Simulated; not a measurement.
# SnS (Fm-3m): calculation of the elastic constants in Python

What are the elastic constants of SnS (Fm-3m), and is the cell stable? Aim: a calculation of the elastic constants, for SnS (Fm-3m), run from a script.

Program: the Python package of the program. Level of theory: DFT LDA, plane waves, PAW. These are calculated values, not measurements.

## 1. Starting point

Symmetry: Fm-3m, No. 225, cubic system. The conventional cell has a = 5.800 Å, b = 5.800 Å, c = 5.800 Å, α = 90.00°, β = 90.00°, γ = 90.00°. Sn (site symmetry m-3m) is surrounded by 6 S at 2.90 Å. S (site symmetry m-3m) has 6 Sn at 2.90 Å as nearest neighbours.

The script holds or builds the structure itself.

## 2. The code

File elastic_sns.py:

```python
"""Elastic constants of SnS."""

from dataclasses import replace

import dft as az
import numpy as np
from pymatgen.core import Lattice, Structure
from pymatgen.io.ase import AseAtomsAdaptor

params = {
    "xc": "lda",
    "cutoff": 510,
    "occupations": "cold",
    "kgrid": (8, 8, 8),
}

pmg_structure = Structure(
    Lattice([(0.0, 2.9, 2.9), (2.9, 0.0, 2.9), (2.9, 2.9, 0.0)]),
    ["Sn", "S"],
    [
        (0.5, 0.5, 0.5),
        (0.0, 0.0, 0.0),
    ],
)
system = az.Crystal.from_ase(AseAtomsAdaptor.get_atoms(pmg_structure))

model = (
    system.calculation()
    .functional(params["xc"])
    .basis(params["cutoff"])  # cutoff of the orbital basis
    .occupations(params["occupations"])
    .kpoints(*params["kgrid"])  # the mesh must be finer for metals
)
# first bring the cell to zero stress
rest = model.relax(cell=True).run().lattice
relaxed = az.Crystal(lattice=az.Lattice.of(rest.cell_ang))
for site in rest.sites:
    relaxed = relaxed.atom(site.symbol, site.position_frac)
model = replace(model, crystal=relaxed)
print("relaxed volume {:.3f} A^3".format(abs(np.linalg.det(rest.cell_ang))))
outcome = model.elastic("relaxed-ion").run()
elastic = outcome.elastic

C = np.asarray(elastic.c_gpa)
for i in range(6):
    for j in range(i, 6):
        if abs(C[i, j]) > 0.05:
            print(f"C{i + 1}{j + 1} = {C[i, j]:.1f} GPa")
print("smallest eigenvalue of C:", round(elastic.stability.min_eigenvalue_gpa, 1), "GPa; tensor positive definite:", elastic.stability.min_eigenvalue_gpa > 0)
# averaged moduli need a positive definite tensor
if elastic.stability.min_eigenvalue_gpa > 0:
    m = elastic.moduli
    print(f"K = {m.k_hill_gpa:.1f}, G = {m.g_hill_gpa:.1f}, E = {m.youngs_gpa:.1f} GPa, Poisson ratio {m.poisson:.3f}, K/G = {m.k_hill_gpa / m.g_hill_gpa:.2f}")
    S = np.linalg.inv(elastic.c_gpa)
    print("Young modulus along x, y, z (GPa):", np.round(1 / np.diag(S)[:3], 1))
    print("linear compressibility along x, y, z (1/TPa):", np.round(1000 * S[:3, :3].sum(axis=1), 2))
```

## 3. What the engine is handed

The package turns the script's settings into the engine's input (first run):

```yaml
crystal:
  lattice:
    - [0.0, 2.9, 2.9]
    - [2.9, 0.0, 2.9]
    - [2.9, 2.9, 0.0]
  atoms:
    - { symbol: Sn, position: [0.5, 0.5, 0.5] }
    - { symbol: S, position: [0.0, 0.0, 0.0] }
basis:
  ecutwfc: 510.0
kpoints:
  mp_grid:
    grid: [8, 8, 8]
hamiltonian:
  xc: lda
scf:
  occupations:
    method: cold
relax:
  cell: {}
```

## 4. Running it

Run with:

```
> python elastic_sns.py
```

Output:

```text
relaxed volume 46.041 A^3
C11 = 166.3 GPa
C12 = 15.1 GPa
C13 = 15.1 GPa
C22 = 166.3 GPa
C23 = 15.1 GPa
C33 = 166.3 GPa
C44 = 20.6 GPa
C55 = 20.6 GPa
C66 = 20.6 GPa
smallest eigenvalue of C: 20.6 GPa; tensor positive definite: True
K = 65.5, G = 35.8, E = 90.9 GPa, Poisson ratio 0.269, K/G = 1.83
Young modulus along x, y, z (GPa): [163.8 163.8 163.8]
linear compressibility along x, y, z (1/TPa): [5.09 5.09 5.09]
```

Wall time 23 s (1 thread of AMD EPYC 7B13 (Zen 3), shared host); peak memory 0.55 GiB.

## 5. Inputs of later runs

The engine's inputs for the other runs:

Run 2, against run 1:

```diff
@@ -3,3 +3,3 @@
-    - [0.0, 2.9, 2.9]
-    - [2.9, 0.0, 2.9]
-    - [2.9, 2.9, 0.0]
+    - [2.7897161880103353e-33, 2.844719225862265, 2.844719225862265]
+    - [2.844719225862265, 1.9744566627470408e-33, 2.844719225862265]
+    - [2.844719225862265, 2.844719225862265, 1.0700281269080738e-33]
@@ -7,2 +7,2 @@
-    - { symbol: Sn, position: [0.5, 0.5, 0.5] }
-    - { symbol: S, position: [0.0, 0.0, 0.0] }
+    - { symbol: Sn, position: [0.49999999999999994, 0.49999999999999994, 0.49999999999999994] }
+    - { symbol: S, position: [2.075355543534098e-35, -1.3835703623592007e-35, -2.7671407247104424e-35] }
@@ -19,2 +19,2 @@
-relax:
-  cell: {}
+elastic:
+  mode: relaxed_ion
```

A comment line of the script is reworded here; the code is as run.

## 6. The runs side by side

From the records of these 2 runs:

| run | kind of run | energy from run 1 (meV/atom) | final volume (Å³/atom) | pressure (GPa) | SCF cycles in all | CPU time (s) |
| --- | --- | --- | --- | --- | --- | --- |
| 1 | relaxation | 0.00 | 23.02 | -0.01 | 22 | 4.2 |
| 2 | elastic constants | 0.00 | 23.02 | -0.01 | 42 | 18 |

## 7. The relaxation of run 1, step by step

Step by step:

```
step  E - E(step 1) (eV/cell)  largest force component (eV/Å)  pressure (GPa)  volume (Å³)
   1                   0.0000                          0.0000           -3.37        48.78
   2                  -0.0194                          0.0000            2.39        44.49
   3                  -0.0304                          0.0000           -0.20        46.18
   4                  -0.0305                          0.0000           -0.01        46.04
   5                  -0.0303                          0.0000           -0.01        46.04
```

Step 1 is the start. Step 5 repeats the geometry before it on a plane-wave basis chosen anew for that cell, so its energy need not be comparable with the rows above.

Lengths and angles in the start's conventional setting:

|  | before | after | change |
| --- | --- | --- | --- |
| a (Å) | 5.800 | 5.689 | -1.9 % |
| b (Å) | 5.800 | 5.689 | -1.9 % |
| c (Å) | 5.800 | 5.689 | -1.9 % |
| volume (Å³/atom) | 24.39 | 23.02 | -5.6 % |
| shortest distance (Å) | 2.900 | 2.845 | -1.9 % |
| space group (0.01 Å) | Fm-3m | Fm-3m | same |

The run keeps the 48 symmetry operations of the start, so it could not have lowered the symmetry.

## 8. The elastic tensor

C in GPa, Voigt order xx yy zz yz xz xy:

```
166.3  15.1  15.1   0.0   0.0   0.0
 15.1 166.3  15.1   0.0   0.0   0.0
 15.1  15.1 166.3   0.0   0.0   0.0
  0.0   0.0   0.0  20.6   0.0   0.0
  0.0   0.0   0.0   0.0  20.6   0.0
  0.0   0.0   0.0   0.0   0.0  20.6
```

Its eigenvalues (GPa): 20.6, 20.6, 20.6, 151.2, 151.2, 196.5.

## 9. What came out

```
                                                  quantity                                                                      value
                                             runs compared                                                                          2
                          moves of the relaxation of run 1                                                                          3
energy gained in run 1 (ahead of the last change of basis)                                                              15.2 meV/atom
                     last largest force component of run 1                                                                0.0000 eV/Å
                        relaxed conventional cell of run 1  a = 5.689 Å, b = 5.689 Å, c = 5.689 Å, α = 90.00°, β = 90.00°, γ = 90.00°
                           space group at the end of run 1                                                                      Fm-3m
                                       bulk modulus (Hill)                                                                   65.5 GPa
                                      shear modulus (Hill)                                                                   35.8 GPa
                                     least eigenvalue of C                                                                   20.6 GPa
```

**Reading.** The dearest, run 2 (elastic constants), took some 4.3 times as long as run 1 (relaxation). In run 1, over 3 moves the cell shrank by 5.6 % in volume, and the space group stayed Fm-3m. All eigenvalues of C are positive, so the cell resists every small strain. The ratio K/G is 1.83, on the ductile side of Pugh's 1.75. Notes:
- A positive definite tensor excludes instabilities under uniform strain alone; phonons elsewhere in the zone can still be imaginary.
- In a crystal with a gap the Fermi level's place inside it depends on smearing and mesh.
- The constants belong to the cell that was strained; where it wasn't relaxed first it may be under stress.
